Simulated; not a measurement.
NbC (Niobocarbide):

```
CELL_PARAMETERS angstrom
0.00000 2.23455 2.23455
2.23455 0.00000 2.23455
2.23455 2.23455 0.00000
ATOMIC_POSITIONS crystal
Nb 0.00000 0.00000 0.00000
C 0.50000 0.50000 0.50000
```

- Program: an electronic-structure code
- Task: relaxation of cell and atoms
- Functional: RPBE
- Dispersion: D3(BJ)
- Potentials or basis: all-electron LAPW, scalar-relativistic
- Basis error allowed: 0.001 eV/atom
- k mesh: 10 × 10 × 10
- Occupations: fermi-dirac, width 0.05 eV
- Spin: no spin polarisation

At the start: volume 11.16 Å³/atom.

Task: Where does the relaxation end?

Result: Over 6 steps the energy falls by 150.9 meV/atom and the volume is 9.97 Å³/atom (-10.7 %); space group Fm-3m (No. 225, to 0.05 Å).

The path:
| step | energy change (eV) | largest force (eV/Å) | volume (Å³) |
| --- | --- | --- | --- |
| 1 | 0.0000 | 0.0000 | 22.32 |
| 2 | -0.2655 | 0.0000 | 19.21 |
| 3 | -0.3007 | 0.0000 | 20.07 |
| 4 | -0.3019 | 0.0000 | 19.94 |
| 5 | -0.3019 | 0.0000 | 19.93 |
| 6 | -0.3019 | 0.0000 | 19.93 |

Final structure:
```cif
data_structure
_symmetry_space_group_name_H-M 'P 1'
_symmetry_Int_Tables_number 1
_cell_length_a 3.0435
_cell_length_b 3.0435
_cell_length_c 3.0435
_cell_angle_alpha 60.000
_cell_angle_beta 60.000
_cell_angle_gamma 60.000
_cell_volume 19.93
loop_
_atom_site_label
_atom_site_type_symbol
_atom_site_fract_x
_atom_site_fract_y
_atom_site_fract_z
_atom_site_occupancy
Nb1 Nb 0.00000 0.00000 0.00000 1
C1 C 0.50000 0.50000 0.50000 1
```

Caveat: the volume moved by -11 % from the deposited cell, more than functionals usually miss.

Time and hardware: the RPBE+D3(BJ) cell relaxation behind this (2 atoms in its input) took 24 s (wall time) on one thread of Arm Neoverse V2, with a peak memory of 0.3 GiB. Command: `dft run input.yaml --threads 1 --pin off --max-ram 3072MiB --backend cpu --events-out ev --progress --plain --runs-dir out`. The host was shared with other jobs. The program was a development build.
